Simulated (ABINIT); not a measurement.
# Cr (P6_3/mmc) in ABINIT: a series of runs, part 2 of 2

ABINIT 10.8.3 (patched build).

## (3) Band structure, PBEsol, collinear spin, ferromagnetic start

Contents of run.abi:

```
ndtset 2

pp_dirpath "./"
pseudos "Cr.GGA_PBE-JTH.xml"

acell 2.714 2.714 4.41 Angstrom
rprim
     1.0000000000     0.0000000000     0.0000000000
    -0.5000000000     0.8660254038     0.0000000000
     0.0000000000     0.0000000000     1.0000000000
ntypat 1
znucl 24
natom 2
typat 1 1
xred
     0.6666666667     0.3333333333     0.7500000000
     0.3333333333     0.6666666667     0.2500000000

ecut 28.0
pawecutdg 50.0
pawxcdev 0

ixc -116133

occopt 3
tsmear 0.05 eV

nsppol 2
spinat
     0.0000000000     0.0000000000     3.0000000000
     0.0000000000     0.0000000000     3.0000000000

nstep 100

iomode 3
prtwf 0
prteig 0
prtebands 0
prtden1 1

kptopt1 1
ngkpt1 9 9 5
nshiftk1 1
shiftk1 0.0 0.0 0.0
nband1 20
tolvrs1 1.0e-9

iscf2 -2
getden2 1
nband2 26
nbdbuf2 4
tolwfr2 1.0e-11
kptopt2 -7
ndivsm2 8
prteig2 1
kptbounds2
     0.0000000000     0.0000000000     0.0000000000
     0.5000000000     0.0000000000     0.0000000000
     0.3333333333     0.3333333333     0.0000000000
     0.0000000000     0.0000000000     0.0000000000
     0.0000000000     0.0000000000     0.5000000000
     0.5000000000     0.0000000000     0.5000000000
     0.3333333333     0.3333333333     0.5000000000
     0.0000000000     0.0000000000     0.5000000000
```

Potentials or basis: JTH PAW PBE v2.0.

On the command line:

```
$ abinit run.abi > log 2>&1
```

run.abo:

```text
.Version 10.8.3 of ABINIT
 DATASET    1 : space group P6_3/m m c (#194); Bravais hP (primitive hexag.)
================================================================================
 Values of the parameters that define the memory need for DATASET  1.
     intxc =       0    ionmov =       0      iscf =      17    lmnmax =      18
     lnmax =       6     mgfft =      40  mpssoang =       3    mqgrid =    3001
     natom =       2  nloc_mem =       2    nspden =       2   nspinor =       1
    nsppol =       2      nsym =      24    n1xccc =       1    ntypat =       1
    occopt =       3   xclevel =       2
       mpw =        1362          nfft =       29160          nkpt =          36
 PAW method is used; the additional fine FFT grid is defined by:
   mgfftf=        54    nfftf =     69984
================================================================================
================================================================================

 DATASET    2 : space group P6_3/m m c (#194); Bravais hP (primitive hexag.)
================================================================================
 Values of the parameters that define the memory need for DATASET  2.
     intxc =       0    ionmov =       0      iscf =      -2    lmnmax =      18
     lnmax =       6     mgfft =      40  mpssoang =       3    mqgrid =    3001
     natom =       2  nloc_mem =       2    nspden =       2   nspinor =       1
    nsppol =       2      nsym =      24    n1xccc =       1    ntypat =       1
    occopt =       3   xclevel =       2
       mpw =        1368          nfft =       29160          nkpt =          91
 PAW method is used; the additional fine FFT grid is defined by:
   mgfftf=        54    nfftf =     69984
================================================================================
================================================================================

--------------------------------------------------------------------------------
------------- Echo of variables that govern the present computation ------------
--------------------------------------------------------------------------------
 -outvars: echo values of preprocessed input variables --------
            acell      5.1287167057E+00  5.1287167057E+00  8.3336922153E+00 Bohr
              amu      5.19961000E+01
             ecut      2.80000000E+01 Hartree
           getden1          0
           getden2          1
             iscf1         17
             iscf2         -2
                       outvar_i_n : Printing only first  50 k-points.
              ixc     -116133
           jdtset        1    2
                       outvar_i_n : Printing only first  50 k-points.
           kptopt1          1
           kptopt2         -7
         kptrlatt        9    0    0      0    9    0      0    0    5
          kptrlen1     4.16684611E+01
          kptrlen2     3.00000000E+01
            natom           2
            nband1         20
            nband2         26
           nbdbuf1          0
           nbdbuf2          4
           ndtset           2
           ndivsm1          0
           ndivsm2          8
            ngfft          27      27      40
          ngfftdg          36      36      54
             nkpt1         36
             nkpt2         91
[... 2155 lines left out ...]
 reduced coordinates (array xred) for    2 atoms
       0.666666666667      0.333333333333      0.750000000000
       0.333333333333      0.666666666667      0.250000000000

 cartesian coordinates (angstrom) at end:
    1      1.35700000000000     0.78346431530440     3.30750000000000
    2      0.00000000000000     1.56692863060880     1.10250000000000
 length scales=  5.128716705714  5.128716705714  8.333692215253 bohr
              =  2.714000000000  2.714000000000  4.410000000000 angstroms
 Eigenvalues (hartree) for nkpt=  91  k points, SPIN UP:
 kpt#   1, nband= 26, wtk=  1.00000, kpt=  0.0000  0.0000  0.0000 (reduced coord)
  -2.34136   -2.33810   -1.29623   -1.28358   -1.28358   -1.28111   -1.28111   -1.27810
   0.02472    0.16067    0.26946    0.26946    0.27135    0.28312    0.28312    0.29994
   0.29994    0.31026    0.34586    0.34586    0.55689    0.95263    1.05030    1.05176
   1.09032    1.09046
 kpt#   2, nband= 26, wtk=  1.00000, kpt=  0.0333  0.0000  0.0000 (reduced coord)
  -2.34132   -2.33809   -1.29616   -1.28372   -1.28362   -1.28126   -1.28113   -1.27812
   0.02604    0.16163    0.26644    0.27022    0.27408    0.28264    0.28380    0.29877
   0.29940    0.30429    0.34611    0.35360    0.55690    0.94956    1.03656    1.05249
   1.07103    1.08458
 kpt#   3, nband= 26, wtk=  1.00000, kpt=  0.0667  0.0000  0.0000 (reduced coord)
  -2.34123   -2.33804   -1.29597   -1.28416   -1.28376   -1.28171   -1.28120   -1.27820
   0.02999    0.16448    0.26219    0.27249    0.27740    0.28140    0.28582    0.28929
   0.29786    0.29968    0.34679    0.36951    0.55699    0.93792    1.00890    1.04060
   1.05435    1.08807
 kpt#   4, nband= 26, wtk=  1.00000, kpt=  0.1000  0.0000  0.0000 (reduced coord)
  -2.34109   -2.33798   -1.29565   -1.28486   -1.28399   -1.28243   -1.28131   -1.27832
[... 423 lines left out ...]
 kpt#  89, nband= 26, wtk=  1.00000, kpt=  0.0392  0.0392  0.5000 (reduced coord)
  -2.33964   -2.33964   -1.28748   -1.28748   -1.28268   -1.28268   -1.28249   -1.28249
   0.10379    0.10379    0.24956    0.24956    0.26714    0.26714    0.26987    0.26987
   0.33260    0.33260    0.33480    0.33480    0.79857    0.79857    0.96472    0.96472
   1.07368    1.07399
 kpt#  90, nband= 26, wtk=  1.00000, kpt=  0.0196  0.0196  0.5000 (reduced coord)
  -2.33971   -2.33971   -1.28735   -1.28735   -1.28243   -1.28243   -1.28238   -1.28238
   0.10029    0.10029    0.25206    0.25206    0.26733    0.26733    0.26795    0.26795
   0.33290    0.33290    0.33345    0.33345    0.79606    0.79606    0.97324    0.97324
   1.10704    1.11042
 kpt#  91, nband= 26, wtk=  1.00000, kpt=  0.0000  0.0000  0.5000 (reduced coord)
  -2.33973   -2.33973   -1.28731   -1.28731   -1.28234   -1.28234   -1.28234   -1.28234
   0.09911    0.09911    0.25302    0.25302    0.26731    0.26731    0.26731    0.26731
   0.33300    0.33300    0.33300    0.33300    0.79524    0.79524    0.97580    0.97580
   1.12172    1.12172
 Eigenvalues (hartree) for nkpt=  91  k points, SPIN DOWN:
 kpt#   1, nband= 26, wtk=  1.00000, kpt=  0.0000  0.0000  0.0000 (reduced coord)
  -2.31540   -2.31207   -1.27237   -1.25704   -1.25704   -1.25453   -1.25453   -1.25390
   0.03497    0.17566    0.29068    0.29297    0.29297    0.30719    0.30719    0.31935
   0.32542    0.32542    0.37231    0.37231    0.57391    0.95838    1.05818    1.05921
   1.10528    1.10680
 kpt#   2, nband= 26, wtk=  1.00000, kpt=  0.0333  0.0000  0.0000 (reduced coord)
  -2.31537   -2.31206   -1.27230   -1.25719   -1.25709   -1.25469   -1.25456   -1.25393
   0.03629    0.17663    0.28805    0.29375    0.29527    0.30668    0.30788    0.31474
   0.32478    0.32486    0.37257    0.37812    0.57390    0.95568    1.04638    1.05994
   1.08561    1.09723
 kpt#   3, nband= 26, wtk=  1.00000, kpt=  0.0667  0.0000  0.0000 (reduced coord)
  -2.31527   -2.31202   -1.27210   -1.25763   -1.25723   -1.25515   -1.25462   -1.25400
   0.04024    0.17951    0.28400    0.29606    0.29834    0.30412    0.30530    0.30994
   0.32325    0.32345    0.37329    0.39180    0.57394    0.94543    1.01998    1.05499
   1.06185    1.09871
 kpt#   4, nband= 26, wtk=  1.00000, kpt=  0.1000  0.0000  0.0000 (reduced coord)
  -2.31512   -2.31195   -1.27178   -1.25835   -1.25746   -1.25589   -1.25474   -1.25413
[... 424 lines left out ...]
  -2.31364   -2.31364   -1.26337   -1.26337   -1.25623   -1.25623   -1.25594   -1.25594
   0.11455    0.11455    0.26763    0.26763    0.29007    0.29007    0.29358    0.29358
   0.35877    0.35877    0.36069    0.36069    0.81096    0.81096    0.97330    0.97330
   1.08623    1.08625
 kpt#  90, nband= 26, wtk=  1.00000, kpt=  0.0196  0.0196  0.5000 (reduced coord)
  -2.31371   -2.31371   -1.26330   -1.26330   -1.25590   -1.25590   -1.25583   -1.25583
   0.11103    0.11103    0.26957    0.26957    0.29076    0.29076    0.29162    0.29162
   0.35909    0.35909    0.35958    0.35958    0.80844    0.80844    0.98113    0.98113
   1.11944    1.12174
 kpt#  91, nband= 26, wtk=  1.00000, kpt=  0.0000  0.0000  0.5000 (reduced coord)
  -2.31374   -2.31374   -1.26328   -1.26328   -1.25579   -1.25579   -1.25579   -1.25579
   0.10985    0.10985    0.27027    0.27027    0.29096    0.29096    0.29096    0.29096
   0.35921    0.35921    0.35921    0.35921    0.80762    0.80762    0.98347    0.98347
   1.13405    1.13405

== END DATASET(S) ==============================================================
================================================================================

 -outvars: echo values of variables after computation  --------
            acell      5.1287167057E+00  5.1287167057E+00  8.3336922153E+00 Bohr
           etotal1    -1.7465113368E+02
            fcart1     1.3125336111E-28  1.9702582475E-28 -0.0000000000E+00
                      -1.3125336111E-28 -1.9702582475E-28 -0.0000000000E+00
            rprim      1.0000000000E+00  0.0000000000E+00  0.0000000000E+00
                      -5.0000000000E-01  8.6602540380E-01  0.0000000000E+00
                       0.0000000000E+00  0.0000000000E+00  1.0000000000E+00
           strten1     1.1551021778E-03  1.1551021763E-03  9.5852544926E-04
                       0.0000000000E+00  0.0000000000E+00  0.0000000000E+00
           xangst      1.3570000000E+00  7.8346431530E-01  3.3075000000E+00
                       9.6921692124E-19  1.5669286306E+00  1.1025000000E+00
             xred      6.6666666667E-01  3.3333333333E-01  7.5000000000E-01
                       3.3333333333E-01  6.6666666667E-01  2.5000000000E-01
 Calculation completed.
```

What came out:

| Quantity | Value |
| --- | --- |
| Free energy | -4752.4995 eV |
| Pressure | -32.1 GPa |
| Band gap on the k mesh | none (metal or under the smearing width) |
| Net moment | 1.51 μB per cell |
| Site moments | Cr +0.66 μB |
| Valence electrons inside the program's atomic spheres | Cr 12.00 (radii [1.1156] Å) |

Stress tensor (GPa, compression positive):
```
-33.98   0.00   0.00
  0.00 -33.98   0.00
  0.00   0.00 -28.20
```

Levels at the corners of the path, in eV from the Fermi level:
Spin up:
```csv
point,band 11,band 12,band 13,band 14,band 15,band 16,band 17,band 18,band 19,band 20
Γ,-0.61,-0.61,-0.56,-0.24,-0.24,0.22,0.22,0.50,1.47,1.47
M,-2.81,-1.09,-0.75,-0.64,-0.17,1.63,1.74,1.80,3.03,4.57
K,-2.24,-2.08,-0.98,-0.98,0.04,1.38,1.38,1.46,5.41,6.02
Γ,-0.61,-0.61,-0.56,-0.24,-0.24,0.22,0.22,0.50,1.47,1.47
A,-1.06,-1.06,-0.67,-0.67,-0.67,-0.67,1.12,1.12,1.12,1.12
L,-1.97,-1.97,0.32,0.32,0.80,0.80,1.73,1.73,2.63,2.63
H,-2.09,-2.09,-1.20,-1.20,0.17,0.17,1.59,1.59,6.36,6.36
A,-1.06,-1.06,-0.67,-0.67,-0.67,-0.67,1.12,1.12,1.12,1.12
```
Spin down:
```
point  band 10  band 11  band 12  band 13  band 14  band 15  band 16  band 17  band 18  band 19
    Γ    -3.16    -0.03     0.03     0.03     0.41     0.41     0.75     0.91     0.91     2.19
    M    -2.61    -2.28    -0.74    -0.09    -0.03     0.37     2.33     2.47     2.50     3.56
    K    -1.79    -1.79    -1.59    -0.37    -0.37     0.69     1.99     1.99     2.19     5.88
    Γ    -3.16    -0.03     0.03     0.03     0.41     0.41     0.75     0.91     0.91     2.19
    A    -4.95    -0.59    -0.59    -0.03    -0.03    -0.03    -0.03     1.83     1.83     1.83
    L    -2.95    -1.43    -1.43     1.00     1.00     1.21     1.21     2.44     2.44     3.13
    H    -1.58    -1.56    -1.56    -0.71    -0.71     0.84     0.84     2.19     2.19     6.82
    A    -4.95    -0.59    -0.59    -0.03    -0.03    -0.03    -0.03     1.83     1.83     1.83
```

Caveat: the pressure on the cell as given is tens of GPa; the PAW data sets were made with another functional, which shifts forces and pressure a little.

## (4) Band structure, BLYP, collinear spin, ferromagnetic start

Edit run.abi of step 3 so:

```diff
@@ -22,3 +22,3 @@
 
-ixc -116133
+ixc -106131
```

On the command line:

```
$ abinit run.abi > log 2>&1
```

The run converged. Its results:

| Quantity | Value |
| --- | --- |
| Free energy | -4754.6707 eV |
| Pressure | -20.0 GPa |
| Band gap on the k mesh | none (metal or under the smearing width) |
| Net moment | 1.17 μB per cell |
| Site moments | Cr +0.52 μB |
| Valence electrons inside the program's atomic spheres | Cr 12.05 (radii [1.1156] Å) |

Stress tensor (GPa, compression positive):
```
-22.31   0.00   0.00
  0.00 -22.31   0.00
  0.00   0.00 -15.52
```

Levels at the corners of the path, in eV from the Fermi level:
Spin up:
```tsv
point	band 12	band 13	band 14	band 15	band 16	band 17	band 18	band 19
Γ	-0.55	-0.53	-0.18	-0.18	0.26	0.26	0.79	1.51
M	-0.89	-0.69	-0.55	-0.11	1.67	1.78	1.84	3.13
K	-1.90	-0.90	-0.90	0.12	1.41	1.41	1.51	5.61
Γ	-0.55	-0.53	-0.18	-0.18	0.26	0.26	0.79	1.51
A	-0.99	-0.61	-0.61	-0.61	-0.61	1.16	1.16	1.16
L	-1.88	0.37	0.37	0.93	0.93	1.77	1.77	2.79
H	-1.94	-1.08	-1.08	0.22	0.22	1.61	1.61	6.54
A	-0.99	-0.61	-0.61	-0.61	-0.61	1.16	1.16	1.16
```
Spin down:
| point | band 12 | band 13 | band 14 | band 15 | band 16 | band 17 |
| --- | --- | --- | --- | --- | --- | --- |
| Γ | -0.08 | -0.08 | 0.29 | 0.29 | 0.81 | 0.81 |
| M | -0.66 | -0.18 | -0.08 | 0.27 | 2.19 | 2.36 |
| K | -1.56 | -0.43 | -0.43 | 0.59 | 1.84 | 1.84 |
| Γ | -0.08 | -0.08 | 0.29 | 0.29 | 0.81 | 0.81 |
| A | -0.67 | -0.14 | -0.14 | -0.14 | -0.14 | 1.72 |
| L | -1.50 | 0.91 | 0.91 | 1.22 | 1.22 | 2.30 |
| H | -1.57 | -0.74 | -0.74 | 0.73 | 0.73 | 2.05 |
| A | -0.67 | -0.14 | -0.14 | -0.14 | -0.14 | 1.72 |

Caveat: the PAW data sets were made with another functional, which shifts forces and pressure a little.

## (5) Summary

```tsv
level	gap on the mesh (eV)	pressure (GPa)	moment (μB)
LDA	none	-38.1	0.75
PBEsol	none	-32.1	1.51
BLYP	none	-20.0	1.17
```

Alike in all rows: task band structure; potentials or basis JTH PAW PBE v2.0; spin collinear, ferromagnetic start; cell as given; k mesh 9 × 9 × 5; cutoff (eV) 762; smearing fermi-dirac 0.05 eV.

Every run on the cell as given and a fine mesh finds a metal. The pressure there spans -38.1 GPa (LDA) to -20.0 GPa (BLYP); a positive pressure means that this level wants a larger cell, a negative one a smaller.

Caveats: the PAW data sets were made with another functional, which shifts forces and pressure a little; the pressure on the cell as given is tens of GPa (some runs).

Total energies depend on the potentials used, so only differences within one code and one set of settings carry meaning.
